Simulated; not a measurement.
## ScCd: course of a relaxation

Level of theory: DFT r2SCAN, scalar-relativistic, plane waves, PAW. Settings: 500 eV cutoff, 12×12×12 k-mesh, Gaussian smearing of 0.10 eV, no spin polarisation.

What was changed in ScZn: Zn → Cd on all its sites, cell and atoms relaxed.

Input:

```yaml
crystal:
  lattice:
    - [3.5014307545, 0.0, 0.0]
    - [0.0, 3.5014307545, 0.0]
    - [0.0, 0.0, 3.5014307545]
  atoms:
    - { symbol: Sc, position: [0.0, 0.0, 0.0] }
    - { symbol: Cd, position: [0.5, 0.5, 0.5] }
basis:
  ecutwfc: 500
kpoints:
  mp_grid: { grid: [12, 12, 12] }
hamiltonian:
  xc: r2scan
scf:
  occupations: { method: gaussian, width: 0.1 }
output:
  forces: true
  stress: true
  eigenvalues: true
relax:
  adjacent_minimum: "off"
  f_tol: 0.01
  max_steps: 60
  cell: { stress_tol: 0.1 }
```

F is the free energy. Steps run on the plane waves of an earlier cell, but the last one, and at times one on the way, on a freshly chosen basis, so a repeated geometry can differ a little in energy.

Steps:

```json
{"step": "1", "F − F(1) (eV)": "0.0000", "largest force component (eV/Å)": "0.000", "V (Å³/atom)": "21.464", "P (GPa)": "1.34"}
{"step": "2", "F − F(1) (eV)": "-0.0009", "largest force component (eV/Å)": "0.000", "V (Å³/atom)": "22.105", "P (GPa)": "-0.85"}
{"step": "3", "F − F(1) (eV)": "-0.0026", "largest force component (eV/Å)": "0.000", "V (Å³/atom)": "21.851", "P (GPa)": "-0.03"}
{"step": "4", "F − F(1) (eV)": "-0.0031", "largest force component (eV/Å)": "0.000", "V (Å³/atom)": "21.851", "P (GPa)": "-0.02"}
```

Relaxed structure:

```cif
data_structure
_symmetry_space_group_name_H-M 'P 1'
_symmetry_Int_Tables_number 1
_cell_length_a 3.5224
_cell_length_b 3.5224
_cell_length_c 3.5224
_cell_angle_alpha 90.000
_cell_angle_beta 90.000
_cell_angle_gamma 90.000
_cell_volume 43.70
loop_
_atom_site_label
_atom_site_type_symbol
_atom_site_fract_x
_atom_site_fract_y
_atom_site_fract_z
_atom_site_occupancy
Sc1 Sc 0.00000 0.00000 0.00000 1
Cd1 Cd 0.50000 0.50000 0.50000 1
```

It takes space group Pm-3m (No. 221, cubic). Conventional cell: a = 3.522 Å, b = 3.522 Å, c = 3.522 Å, α = 90.00°, β = 90.00°, γ = 90.00°. Around Sc (site symmetry m-3m) lie 8 Cd at 3.05 Å. Cd (site symmetry m-3m) is surrounded by 8 Sc at 3.05 Å.

The run converged. The run took roughly 70 core-seconds.